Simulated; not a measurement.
**ZnIn2S4 — field gradients at the nuclei**

The cell is a computed structure from the Materials Project (it need not be an observed phase), atoms as given.

```yaml
crystal:
  lattice:
    - [3.92476, 0.00000, 0.00000]
    - [-1.96238, 3.39894, 0.00000]
    - [0.00000, 0.00000, 25.30957]
  atoms:
    - { symbol: Zn, position: [0.00000, 0.00000, 0.41189] }
    - { symbol: Zn, position: [0.00000, 0.00000, 0.91189] }
    - { symbol: In, position: [0.33333, 0.66667, 0.09735] }
    - { symbol: In, position: [0.66667, 0.33333, 0.59735] }
    - { symbol: In, position: [0.66667, 0.33333, 0.25556] }
    - { symbol: In, position: [0.33333, 0.66667, 0.75556] }
    - { symbol: S, position: [0.66667, 0.33333, 0.43172] }
    - { symbol: S, position: [0.33333, 0.66667, 0.93172] }
    - { symbol: S, position: [0.33333, 0.66667, 0.19436] }
    - { symbol: S, position: [0.00000, 0.00000, 0.30514] }
    - { symbol: S, position: [0.00000, 0.00000, 0.55447] }
    - { symbol: S, position: [0.66667, 0.33333, 0.69436] }
    - { symbol: S, position: [0.00000, 0.00000, 0.80514] }
    - { symbol: S, position: [0.00000, 0.00000, 0.05447] }
```

Atom numbers follow the list; atoms alike are taken as one site, whose name carries the number of the first.

The numbers come from a DFT calculation (r2SCAN, plane waves and PAW, scalar-relativistic, 500 eV cutoff, Γ-centred 8×8×2 k-points, Fermi–Dirac smearing 0.02 eV).

C_Q = eQV_zz/h, which is 24.18 MHz for Q = 1 b and V_zz = 10²¹ V/m²; η = (V_xx − V_yy)/V_zz. ν_Q = 3|C_Q|/[2I(2I − 1)].

⁶⁷Zn: I = 5/2, Q = 122.0 mb; In-113: I = 9/2, Q = 761.0 mb; S-33: I = 3/2, Q = -69.40 mb. Nuclear quadrupole moments: year-2017 set (Pyykkö).

```json
{"site": "Zn", "atoms (order as listed)": "1, 2", "first shell": "4 S at 2.32–2.70 Å", "C_Q (MHz)": "27.3", "η": "0.00", "ν_Q (MHz)": "4.09"}
{"site": "In3", "atoms (order as listed)": "3, 4", "first shell": "4 S at 2.46–2.51 Å", "C_Q (MHz)": "-81.7", "η": "0.00", "ν_Q (MHz)": "3.40"}
{"site": "In5", "atoms (order as listed)": "5, 6", "first shell": "6 S at 2.59–2.74 Å", "C_Q (MHz)": "98.6", "η": "0.00", "ν_Q (MHz)": "4.11"}
{"site": "S7", "atoms (order as listed)": "7, 8", "first shell": "3 Zn at 2.32 Å", "C_Q (MHz)": "12.8", "η": "0.00", "ν_Q (MHz)": "6.38"}
{"site": "S9", "atoms (order as listed)": "9, 12", "first shell": "4 In at 2.46–2.74 Å", "C_Q (MHz)": "-15.0", "η": "0.00", "ν_Q (MHz)": "7.51"}
{"site": "S10", "atoms (order as listed)": "10, 13", "first shell": "3 In at 2.59 Å, 1 Zn at 2.70 Å", "C_Q (MHz)": "5.43", "η": "0.00", "ν_Q (MHz)": "2.71"}
{"site": "S11", "atoms (order as listed)": "11, 14", "first shell": "3 In at 2.51 Å", "C_Q (MHz)": "8.96", "η": "0.00", "ν_Q (MHz)": "4.48"}
```

An axis of threefold or higher order runs through Zn, In3, In5, S7, S9 and S10 and others, so V_zz lies along it and η is zero.

Without spin–orbit coupling (the program notes it for In) the gradients can shift by some per cent, and by up to a factor of two, as the program warns. With these PAW files V_zz is typically within 2 to 3 % of all-electron values, but misses above 10 % occur on Zn. With a gap of 0.4 eV on this mesh, the gradients can still move by some per cent as the k-mesh gets denser.

The run took 2 min of wall time (2 min of CPU time) and 1.3 GiB at its peak, on 1 thread of Arm Neoverse V2 (aarch64; 8 cores open to the job, memory cap 2.5 GiB, no GPU), a shared host with a load of 0.5 a core.
